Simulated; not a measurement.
YSF, one structure, two calculations

Cell: a structure deposited in the COD whose atoms were relaxed with PBE, the cell held.

```cif
data_YSF
_symmetry_space_group_name_H-M 'P6_3/mmc'
_symmetry_Int_Tables_number 194
_cell_length_a 4.0513
_cell_length_b 4.0513
_cell_length_c 16.6700
_cell_angle_alpha 90.000
_cell_angle_beta 90.000
_cell_angle_gamma 120.000
loop_
_atom_site_label
_atom_site_type_symbol
_atom_site_symmetry_multiplicity
_atom_site_Wyckoff_symbol
_atom_site_fract_x
_atom_site_fract_y
_atom_site_fract_z
Y1 Y 2 c 0.3333 0.6667 0.2500
Y3 Y 2 a 0.0000 0.0000 0.0000
S S 4 f 0.3333 0.6667 0.0856
F9 F 2 d 0.3333 0.6667 0.7500
F11 F 2 b 0.0000 0.0000 0.2500
```

One atom of each set is listed.

First run. All values are calculated (DFT, PBE, plane waves and PAW, scalar-relativistic, 420 eV cutoff, Γ-centred 7×7×2 k-points, Fermi–Dirac smearing 0.02 eV), not measured.

| site | V_zz (10²¹ V/m²) | η |
| --- | --- | --- |
| Y1 | 4.84 | 0.00 |
| Y3 | 2.55 | 0.00 |
| S | 0.91 | 0.00 |
| F9 | -1.27 | 0.00 |
| F11 | -1.19 | 0.00 |

Second run. The same atoms and settings, except that the functional is r2SCAN and the cutoff is 500 eV.

**Question.** What does the second run give?

**Answer.** 

| site | V_zz | η | change of V_zz |
| --- | --- | --- | --- |
| Y1 | 4.95 | 0.00 | +0.11 |
| Y3 | 2.56 | 0.00 | +0.01 |
| S | 0.69 | 0.00 | -0.22 |
| F9 | -0.87 | 0.00 | +0.40 |
| F11 | -0.78 | 0.00 | +0.41 |

The largest change of V_zz is on F11, from -1.19 to -0.78. In per cent, |V_zz| changes by 0 to +2 on Y, -24 on S, -34 to -31 on F (all sites that start above 0.5).

Without spin–orbit coupling (the program notes it for Y) the gradients can shift by some per cent, and by up to a factor of two, as the program warns.

Cost: of two timed runs behind this (inputs of 12 atoms), the shorter needed 70 s of wall time and the longer 80 s, on one thread of Arm Neoverse N1. Launch command: `dft run input.yaml --threads 1 --pin off --max-ram 2560MiB --backend cpu --events-out ev --progress --plain --runs-dir out`. The hosts were shared, and the program was a development build.
